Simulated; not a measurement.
**H7ClO3: a single-point run**

Aim: the field gradients at the nuclei of H7ClO3, from a sound single-point run.

Program: an electronic-structure code. Level of theory: DFT, PBE, plane-wave PAW, default files, scalar-relativistic. These are calculated values, not measurements.

## (1) Starting point

It takes space group P1 (No. 1, triclinic). Conventional cell: a = 6.137 Å, b = 6.643 Å, c = 6.722 Å, α = 105.13°, β = 110.88°, γ = 109.90°. Around H (site symmetry 1) lie 1 O at 1.00 Å. Around H (site symmetry 1) lie 1 O at 0.99 Å. Around H (site symmetry 1) lie 1 O at 0.98 Å. H (site symmetry 1) has 2 O at 1.19 to 1.23 Å as nearest neighbours. H (site symmetry 1) is surrounded by 1 O at 1.03 Å. Around H (site symmetry 1) lie 1 O at 1.02 Å. Only part of the 22 independent sites is listed.

Coordinates:

```xyz
22
Lattice="6.1366 0.0000 0.0000 -2.2608 6.2465 0.0000 -2.3955 -2.7332 5.6546" Properties=species:S:1:pos:R:3 pbc="T T T"
H     1.7990   -0.4155    1.3015
H     1.7982    0.4286    2.6312
H     4.9548    1.0540    0.4645
H    -0.1475    2.5859    0.5007
H    -1.4010    2.0059    1.7751
H     1.1793    2.0284    4.4573
H     0.2018    1.7888    3.2077
H    -1.9452    3.0894    3.7107
H     3.1790    2.0516    3.0805
H     1.2544    3.6709    3.2402
H    -1.4247   -1.4440    3.2615
H     3.1082   -0.8916    2.6106
H    -0.8700    0.1190    5.5399
H    -1.9361    1.1364    4.9190
Cl    0.3959   -1.3268    4.4935
Cl    3.8446    4.8775    0.6611
O     2.4086   -0.0061    1.9833
O    -0.7718    1.7324    1.0432
O     1.1104    2.0765    3.4288
O    -2.0201    2.1453    3.3400
O     3.7240   -1.5800    3.2739
O     0.6994    3.3773    0.0925
```

## (2) The run

input.yaml

```yaml
crystal:
  lattice:
    - [6.136615, 0.0, 0.0]
    - [-2.260843, 6.246483, 0.0]
    - [-2.395523, -2.733157, 5.654636]
  atoms:
    - { symbol: H, position: [0.395603, 0.03419, 0.230158] }
    - { symbol: H, position: [0.574954, 0.272218, 0.465314] }
    - { symbol: H, position: [0.914899, 0.204683, 0.082153] }
    - { symbol: H, position: [0.177315, 0.452716, 0.088549] }
    - { symbol: H, position: [0.063165, 0.458491, 0.313928] }
    - { symbol: H, position: [0.746576, 0.669625, 0.788252] }
    - { symbol: H, position: [0.451273, 0.534573, 0.567274] }
    - { symbol: H, position: [0.227181, 0.781713, 0.656215] }
    - { symbol: H, position: [0.939528, 0.56681, 0.54477] }
    - { symbol: H, position: [0.736972, 0.838401, 0.573014] }
    - { symbol: H, position: [0.000801, 0.021207, 0.576789] }
    - { symbol: H, position: [0.708554, 0.059274, 0.461679] }
    - { symbol: H, position: [0.405625, 0.447733, 0.979713] }
    - { symbol: H, position: [0.23133, 0.562544, 0.869899] }
    - { symbol: Cl, position: [0.424567, 0.135299, 0.794658] }
    - { symbol: Cl, position: [0.978662, 0.831997, 0.116921] }
    - { symbol: O, position: [0.585582, 0.152491, 0.35073] }
    - { symbol: O, position: [0.078158, 0.358061, 0.184485] }
    - { symbol: O, position: [0.637881, 0.597748, 0.606375] }
    - { symbol: O, position: [0.123132, 0.601884, 0.590658] }
    - { symbol: O, position: [0.833003, 0.000396, 0.578983] }
    - { symbol: O, position: [0.322191, 0.547827, 0.016351] }
kpoints:
  mp_grid: { grid: [5, 4, 4] }
scf:
  occupations: { method: methfessel_paxton, width: 2.0 }
  max_iter: 50
hamiltonian:
  xc: pbe
  pseudopotentials: { kind: paw }
output:
  forces: true
  stress: true
  populations: true
  efg:
    quadrupole_moments_barn: { H: 0.00285783, Cl: -0.08112, O: -0.02558 }
    contact_densities: true
```

The run is started by

```bash
$ dft run input.yaml --threads 1 --pin off --max-ram 2560MiB --backend cpu --events-out ev --progress --plain --runs-dir out
```

Log, cut to the lines that bear on the results:

```text
Warning: RAYON_NUM_THREADS=1 ignored (pool sized by the plan → 1); use --threads N
band count auto-derived: 70, from the close of a first SCF at 54 (N_el = 64.0; filled up to band 32; 54 by the electrons, moments and atoms)
[...]
Pseudopotentials: kind: paw
Pseudopotential: H, paw, valence charge 1, recommended cutoff 420 eV (normal), H.paw
Pseudopotential: Cl, paw, valence charge 7, recommended cutoff 420 eV (normal), Cl.paw
Pseudopotential: O, paw, valence charge 6, recommended cutoff 420 eV (normal), O.paw
Functional definition: PBE
[...]
Crystal: 22 atoms, lattice volume = 216.755 Å³
Basis set: ecut = 420 eV, 4237 PW (Γ), exchange–correlation on 90×90×90 points (8 copies of the dense FFT grid, shifted against one another)
Bands: 54, of which v1, the nominal top of the filled ones, is band 32 counted from 1 (31 counted from 0)
Symmetry: 1 space group operations
Space group: P1 (ITA 1), of the structure as read, at distance tolerance 6.0e-5 Å
k-points: 42 of 80 (time reversal used)
[...]
SCF iter   1: F=—  HF=-5791.167204 eV  |F-HF|=—  |Δ(HF+E_count)|=         —  Δρ=3.29e-3  dr2=3.85e-2  ethr=1.77e-3  ⟨swp⟩=6.3  Hψ=10220  notcnv=0
[...]
SCF 1, on 54 bands, converged in 8 iterations: F = -5791.151439 eV; the run's SCF on all bands comes behind
The result of the SCF on 54 bands, without a stress, told ahead of the SCF on all bands, whose result is the run's:
SCF converged after 8 iterations
[...]
            electrostatic potential = -31.360541 V   contact ρ = 2.211608 e/Å³
[...]
            electrostatic potential = -31.816777 V   contact ρ = 2.757052 e/Å³
[...]
            electrostatic potential = -31.688436 V   contact ρ = 2.802180 e/Å³
[...]
            electrostatic potential = -1770.993194 V   contact ρ = 24093.924611 e/Å³
[...]
            electrostatic potential = -1771.447577 V   contact ρ = 24093.699391 e/Å³
[...]
            electrostatic potential = -613.631450 V   contact ρ = 2154.618628 e/Å³
[...]
            electrostatic potential = -613.112466 V   contact ρ = 2153.428677 e/Å³
[...]
            electrostatic potential = -613.786451 V   contact ρ = 2155.181135 e/Å³
[...]
            electrostatic potential = -613.575985 V   contact ρ = 2155.127755 e/Å³
[...]
            electrostatic potential = -613.193415 V   contact ρ = 2153.521791 e/Å³
[...]
            electrostatic potential = -613.238135 V   contact ρ = 2154.386896 e/Å³
--- Band table (eV; the first three rows and the last of 42) ---
[...]
--- Löwdin populations: 22 sites ---
  site symbol       q [e]
     0      H      0.6103
     1      H      0.6031
     2      H      0.5669
     3      H      0.6158
     4      H      0.6038
     5      H      0.6556
     6      H      0.5966
     7      H      0.6391
     8      H      0.5972
     9      H      0.6094
    10      H      0.6049
    11      H      0.6181
    12      H      0.6051
    13      H      0.5969
    14     Cl      7.6209
    15     Cl      7.6619
    16      O      6.6039
    17      O      6.5706
    18      O      6.6618
    19      O      6.6607
    20      O      6.5708
    21      O      6.5789
  spilling = 0.008556 (of n_electrons = 64.000000)
```

Wall time 1.9 min (1 thread of Arm Neoverse V2, shared host); peak memory 0.74 GiB.

## (3) Checking the result

This run ends as converged. Convergence says nothing about whether the input makes sense.

Look at the input: scf.occupations.method is methfessel_paxton; scf.occupations.width is 2.0. Occupations are smeared over electronvolts, wider than many features of the bands.

Run again and compare: set scf.occupations.method to fermi_dirac and scf.occupations.width to 0.02.

## (4) Second run, to compare

Besides the cure, the input differs in scf.max_iter.

Changes to input.yaml since step 2:

```diff
@@ -31,4 +31,3 @@
 scf:
-  occupations: { method: methfessel_paxton, width: 2.0 }
-  max_iter: 50
+  occupations: { method: fermi_dirac, width: 0.02 }
 hamiltonian:
```

The run is started by

```bash
$ dft run input.yaml --threads 1 --pin off --max-ram 2560MiB --backend cpu --events-out ev --progress --plain --runs-dir out
```

The main lines of its log:

```text
[...]
Basis set: ecut = 420 eV, 4237 PW (Γ), exchange–correlation on 90×90×90 points (8 copies of the dense FFT grid, shifted against one another)
[...]
k-points: 42 of 80 (time reversal used)
[...]
SCF iter   1: F=—  HF=-5791.364038 eV  |F-HF|=—  |Δ(HF+E_count)|=         —  Δρ=2.60e-3  dr2=1.38e-2  ethr=1.77e-3  ⟨swp⟩=6.1  Hψ=10454  notcnv=0  defer=273
preconditioner: auto → Resta (q_TF=auto, 2.226 Å⁻¹)  ε∞=2.3  [insulator: Δε(μ)=4.258 eV  Ē_g=17.531 eV  σ=0.020 eV  W_gap=1.00  n_scr=44 (ndim 8)  ℏωp=20.2 eV  f_vac=0.123  D(μ)=0.00/eV (n_scr^D=0)  ε∞_Penn≈2.3]
SCF iter   2: F=—  HF=-5791.359749 eV  |F-HF|=—  |Δ(HF+E_count)|=   4.29e-3  Δρ=1.25e-3  dr2=2.37e-3  ethr=2.16e-5  ⟨swp⟩=2.1  Hψ=4182  notcnv=0  defer=672
[...]
SCF iter   6: F=—  HF=-5791.357710 eV  |F-HF|=—  |Δ(HF+E_count)|=   1.27e-6  Δρ=1.80e-5  dr2=5.25e-7  ethr=5.77e-9  ⟨swp⟩=2.1  Hψ=2756  notcnv=0  defer=672
SCF iter   7: F=-5791.357710 eV  HF=-5791.357710 eV  |F-HF|=3.68e-8  |Δ(HF+E_count)|=   1.81e-7  Δρ=6.07e-6  dr2=5.53e-8  ethr=1.56e-10  ⟨swp⟩=13.0  Hψ=13651  notcnv=0
[...]
SCF converged after 7 iterations
Free energy (F): -5791.357710 eV
[...]
E sigma→0 (E₀):  -5791.357710 eV
Fermi energy:    1.638110 eV
[...]
  P = ⅓ Tr σ = 0.2871 GPa (2.871 kbar)
[...]
```

Run time: 56 s. Hardware: 1 thread of Arm Neoverse V2, shared host; peak memory 0.62 GiB.

The printed gradients, by site: the first 14 of 22.

```tsv
site	atoms	first shell	V_zz (10²¹ V/m²)	η	C_Q (MHz)
H1	1	1 O at 1.00 Å; also 1 Cl at 2.16 Å	3.00	0.13	0.207 (²H)
H2	2	1 O at 0.99 Å; also 1 O at 1.96 Å	3.36	0.15	0.232 (²H)
H3	3	1 O at 0.98 Å	3.73	0.15	0.258 (²H)
H4	4	2 O at 1.19–1.23 Å, angle 167°	0.40	0.17	0.028 (²H)
H5	5	1 O at 1.00 Å; also 1 O at 1.69 Å	2.78	0.19	0.192 (²H)
H6	6	1 O at 1.03 Å; also 1 Cl at 1.88 Å	2.15	0.16	0.149 (²H)
H7	7	1 O at 0.98 Å; also 1 O at 2.25 Å	3.92	0.07	0.271 (²H)
H8	8	1 O at 1.02 Å; also 1 Cl at 1.99 Å	2.55	0.15	0.176 (²H)
H9	9	1 O at 0.98 Å; also 1 O at 2.10 Å	3.87	0.09	0.268 (²H)
H10	10	1 O at 1.02 Å; also 1 O at 1.61 Å	2.30	0.20	0.159 (²H)
H11	11	1 O at 1.00 Å; also 1 Cl at 2.20 Å	3.11	0.18	0.215 (²H)
H12	12	2 O at 1.14–1.29 Å, angle 173°	0.58	0.41	0.040 (²H)
H13	13	1 O at 1.00 Å; also 1 Cl at 2.19 Å	3.03	0.15	0.209 (²H)
H14	14	1 O at 0.99 Å; also 1 O at 1.88 Å	3.19	0.11	0.220 (²H)
```

V_zz is the principal component of the electric field gradient with the largest magnitude, η = (V_xx − V_yy)/V_zz and C_Q = eQV_zz/h. Q values from Pyykkö, Mol. Phys. 116, 1328 (2018).

```csv
run,ending,energy change,pressure (GPa),gap (eV),force (eV/Å),cycles,time
first try,converged,-2.6 meV/atom (σ→0),-0.2,4.08,0.26,10,1.9 min
second try,converged,0,0.3,4.23,0.21,7,56 s
```

## (5) Outcome

```
                           quantity                     value
                          first try  converged, 10 SCF cycles
                 fault in the input     smearing far too wide
                         second try   converged, 7 SCF cycles
energy (zero set by the potentials)             -5791.3577 eV
                           pressure                  0.29 GPa
                    gap on the mesh                   4.23 eV
                      largest force                0.213 eV/Å
               largest V_zz in size  14.98 × 10²¹ V/m² at O18
```

Both runs converge, but the first lies -2.6 meV/atom from the second (σ→0 energies, a poor extrapolation at such a width); on mending, the pressure goes from -0.2 to 0.3 GPa, the gap on the mesh goes from 4.08 to 4.23 eV, the largest force goes from 0.26 to 0.21 eV/Å. The second, on usual settings, is the one to trust of the two, though its own convergence isn't tested here. The largest force in the second run is 0.213 eV/Å, so the atoms are not at their relaxed places.

The gaps are Kohn-Sham values of a semilocal functional, not quasiparticle or optical gaps. Such gaps usually fall short of the measured ones.
